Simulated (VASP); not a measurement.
Input of a VASP 6.6.1 run:

INCAR

```
ALGO     = Fast           # electronic algorithm
EDIFF    = 1E-6           # SCF threshold, eV
ENCUT    = 520            # plane-wave cutoff, eV
GGA      = PE             # functional
ISIF     = 2              # what is computed and relaxed
ISMEAR   = -1             # smearing method
LASPH    = True           # aspherical terms in the spheres
LCHARG   = True           # write CHGCAR
LELF     = True           # ELF
LREAL    = False          # projectors in reciprocal space
LVHAR    = True         
LWAVE    = False          # write WAVECAR
NBANDS   = 14             # bands
NELM     = 60             # most SCF steps
PREC     = Accurate       # precision mode
SIGMA    = 0.03           # smearing width, eV
```

KPOINTS

```
k-points
0
Gamma
  17 17 17
```

POSCAR

```
TiB
1.0
    0.0000000000      2.1010000000      2.1010000000
    2.1010000000      0.0000000000      2.1010000000
    2.1010000000      2.1010000000      0.0000000000
Ti B
1 1
Direct
    0.7500000000      0.7500000000      0.7500000000
    0.0000000000      0.0000000000      0.0000000000
```

Potentials or basis: VASP PAW PBE potentials, release 64 (Ti_sv, B).

Command:

```console
$ cat potpaw_PBE.64/Ti_sv/POTCAR potpaw_PBE.64/B/POTCAR > POTCAR
$ mpirun -np 1 vasp_std > vasp.out
```

(1) Predict the band gap on the k mesh.

(2) Predict the pressure.

Answers

(1) none (metal or under the smearing width).

(2) 119.3 GPa.

Caveat: the pressure on the cell as given is tens of GPa.

The PBE single point behind this (2 atoms in its input) took 38 s of wall time on one MPI rank of AMD EPYC 9R45 (Zen 5). The host was shared, so the time is rough.
